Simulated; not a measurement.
# Point defect: Al on a Si site in SiO$_{2}$

These are results of an electronic-structure code, DFT PBE, scalar-relativistic, plane waves, PAW, not measurements. Run with 420 eV cutoff, 2×2×2 k-mesh, shifted by half a step, Gaussian smearing of 0.01 eV, collinear spin in charge 0 alone.

Host crystal, relaxed:

```xyz
9
Lattice="5.0184 0.0000 0.0000 -2.5092 4.3461 0.0000 0.0000 0.0000 5.5095" Properties=species:S:1:pos:R:3 pbc="T T T"
Si   -1.1954    2.0706    1.8365
Si    1.3138    2.2755    0.0000
Si    2.3909    0.0000    3.6730
O    -1.0720    3.2333    2.9695
O     0.8269    3.6578    4.8060
O     0.2451    1.8010    1.1330
O     1.4372    1.1128    4.3765
O     2.7543    2.5450    0.7035
O     3.3362    0.6883    2.5400
```

Supercell of 36 atoms, rows in host cell vectors: -1 0 -1; -1 0 1; 1 2 0. Atoms relax at the host's cell, keeping the symmetry that the supercell leaves at the site. The cell is small, so energies carry finite-size errors of tenths of an eV. The host's Kohn–Sham gap is 5.68 eV. Atoms are taken from and returned to the elements' standard states. Charged cells are corrected for image charges with the computed static dielectric tensor (mean 4.6) and aligned with the host's potential at far atoms (alignment terms reach 0.41 eV). No band-filling term is added, and the Fermi level counts from the host's valence band top.

Defect: Al on a Si site set at (0.000, 0.476, 0.333) of the host cell. Before relaxation its nearest neighbours are 4 O at 1.63 Å.

```json
{"charge": "+1", "E_f at the valence band top (eV)": "2.73", "over the neutral state (eV)": "0.29", "moment (μB)": "0.00", "largest move (Å)": "0.21", "atoms near the site": "3 O at 1.74 Å, 1 O at 1.75 Å"}
{"charge": "0", "E_f at the valence band top (eV)": "2.43", "over the neutral state (eV)": "0.00", "moment (μB)": "1.00", "largest move (Å)": "0.21", "atoms near the site": "3 O at 1.74 Å, 1 O at 1.75 Å"}
{"charge": "-1", "E_f at the valence band top (eV)": "3.29", "over the neutral state (eV)": "0.86", "moment (μB)": "0.00", "largest move (Å)": "0.24", "atoms near the site": "2 O at 1.74 Å, 2 O at 1.75 Å"}
```

Among the charges computed the stable one is 0 at the valence band top, changing to -1 at 0.86 eV. In charge +1 the extra carrier would gain by moving to a band edge of the host, so it isn't bound in the gap.

Timing: 7 of the runs behind this needed 1.4 s to 5.6 min of wall time each (median 39 s), on 1 to 4 threads of Arm Neoverse V1 or Intel Xeon 6975P-C (Granite Rapids), where recorded. Of these: PBE single point, 4 s on 4 threads; PBE relaxation (3 runs), 58 s to 5.6 min each on 4 threads. Launch command of the longest: `dft run input.yaml --threads 4 --pin off --max-ram 10240MiB --backend cpu --events-out ev --progress --plain --runs-dir out`. This isn't a like-for-like benchmark. Some machines were shared, so the times are rough. The program was a development build.
